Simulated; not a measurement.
# GaAsO4: the cost of one run

Computed with an electronic-structure code (DFT, PBE, plane-wave PAW, default files, scalar-relativistic, as far as a step names no other, unless a step's input says otherwise).

1 further run of the same task is left out (it didn't finish).

## 1. Starting point

Symmetry: P3_121, No. 152, trigonal system. The conventional cell has a = 4.986 Å, b = 4.986 Å, c = 11.463 Å, α = 90.00°, β = 90.00°, γ = 120.00°. Ga (site symmetry 2) is surrounded by 4 O at 1.83 to 1.84 Å. As (site symmetry 2) has 4 O at 1.69 Å as nearest neighbours. Around O (site symmetry 1) lie 1 As at 1.69 Å and 1 Ga at 1.84 Å. O (site symmetry 1) is surrounded by 1 As at 1.69 Å and 1 Ga at 1.83 Å.

Structure file:

```
Ga As O
1.0
     4.98590    0.00000    0.00000
    -2.49295    4.31792    0.00000
     0.00000    0.00000   11.46266
Ga As O
3 3 12
Cartesian
  2.2361 0.0000 3.8209
  -1.1181 1.9365 7.6418
  1.3749 2.3814 0.0000
  2.2272 0.0000 9.5522
  -1.1136 1.9288 1.9104
  1.3793 2.3891 5.7313
  0.5057 1.7063 1.4792
  0.7624 3.9027 5.3001
  -1.2681 3.0268 9.1210
  2.9987 2.6116 6.1625
  3.2554 0.4152 2.3416
  1.2248 1.2911 9.9834
  1.1752 1.3848 4.3829
  3.1990 0.3254 8.2038
  3.1046 2.6077 0.5620
  -1.3177 2.9331 3.2589
  0.7061 3.9925 10.9006
  0.6116 1.7102 7.0797
```

## 2. First run, atoms as given

input.yaml reads:

```yaml
crystal:
  lattice:
    - [4.9859028902, 0.0, 0.0]
    - [-2.4929514451, 4.3179185637, 0.0]
    - [0.0, 0.0, 11.46265941]
  atoms:
    - { symbol: Ga, position: [0.44848618, 0.0, 0.3333333333] }
    - { symbol: Ga, position: [0.0, 0.44848618, 0.6666666667] }
    - { symbol: Ga, position: [0.55151382, 0.55151382, 0.0] }
    - { symbol: As, position: [0.44670408, 0.0, 0.8333333333] }
    - { symbol: As, position: [0.0, 0.44670408, 0.1666666667] }
    - { symbol: As, position: [0.55329592, 0.55329592, 0.5] }
    - { symbol: O, position: [0.29901001, 0.39516517, 0.12904844] }
    - { symbol: O, position: [0.60483483, 0.90384484, 0.4623817733] }
    - { symbol: O, position: [0.09615516, 0.70098999, 0.7957151067] }
    - { symbol: O, position: [0.90384484, 0.60483483, 0.5376182267] }
    - { symbol: O, position: [0.70098999, 0.09615516, 0.2042848933] }
    - { symbol: O, position: [0.39516517, 0.29901001, 0.87095156] }
    - { symbol: O, position: [0.39606753, 0.32070897, 0.38236451] }
    - { symbol: O, position: [0.67929103, 0.07535856, 0.7156978433] }
    - { symbol: O, position: [0.92464144, 0.60393247, 0.0490311767] }
    - { symbol: O, position: [0.07535856, 0.67929103, 0.2843021567] }
    - { symbol: O, position: [0.60393247, 0.92464144, 0.9509688233] }
    - { symbol: O, position: [0.32070897, 0.39606753, 0.61763549] }
kpoints:
  mp_grid: { grid: [5, 5, 2] }
scf:
  occupations: { method: fermi_dirac, width: 0.02 }
hamiltonian:
  xc: pbe
  pseudopotentials: { kind: paw }
output:
  forces: true
  stress: true
  populations: true
  efg:
    quadrupole_moments_barn: { Ga: 0.107, As: 0.311, O: -0.02558 }
    contact_densities: true
```

Run with:

```sh
dft run input.yaml --threads 1 --pin off --max-ram 2560MiB --backend cpu --events-out ev --progress --plain --runs-dir out
```

What time and memory should one allow on 1 thread of an x86-64 CPU, shared host?

About 18 s, with a peak of 0.6 GiB.
